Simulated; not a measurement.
Runs of the program on SiO2. Symmetry: P3_221, No. 154, trigonal system. The conventional cell has a = 4.917 Å, b = 4.917 Å, c = 5.432 Å, α = 90.00°, β = 90.00°, γ = 120.00°. Si (site symmetry 2) has 4 O at 1.61 to 1.62 Å as nearest neighbours. O (site symmetry 1) has 2 Si at 1.61 to 1.62 Å as nearest neighbours. The cell comes from a database or a generator and needn't be the stable form of this composition.

```csv
task,level,potentials or basis,cell,k mesh,cutoff (eV),points for each segment of the path,gap on the mesh (eV),pressure (GPa),largest force (eV/Å)
band structure,PBE,JTH PAW,as given,6 × 6 × 5,1380,10,5.93,3.7,0.14
relaxation of cell and atoms,PBE+D3(BJ),built-in PAW,relaxed,6 × 6 × 5,420,-,5.83,0.0,0.01
single point,PBE,built-in PAW,as given,6 × 6 × 5,600,-,5.95,5.6,0.28
band structure,BLYP,built-in PAW,as given,6 × 6 × 5,420,10,(a),7.0,(b)
single point,PBE,built-in PAW,as given,11 × 11 × 9,420,-,5.95,5.6,0.28
```

Alike in all rows: no spin polarisation; smearing fermi-dirac 0.05 eV.

**Question.** Fill in the values left out.

**Answer.** (a) 6.01; (b) 0.27.

Caveats: odd divisions of the mesh miss points on the zone boundary, where band edges often lie, so the gap on the mesh can be too wide (some runs); the plane-wave basis is chosen anew once the cell has moved, so the energies of steps on either side of that aren't comparable (some runs); the PAW data sets come from PBE, with cores solved anew for the run's functional, which leaves a small shift of forces and pressure (some runs).

A k mesh can miss the band edges.

Wall time of the runs with 9 atoms in the input: PBE single point (2 runs), 2.8 to 8.4 s each; BLYP band structure, 9.7 s; PBE+D3(BJ) cell relaxation, 12 s; PBE band structure, 53 s. They ran on 4 threads of Arm Neoverse V2. Launch command: `dft run input.yaml --threads 4 --pin off --max-ram 11264MiB --backend cpu --events-out ev --progress --plain --runs-dir out`. Each time covers all that its run computed. The hosts were shared, and the program was a development build.
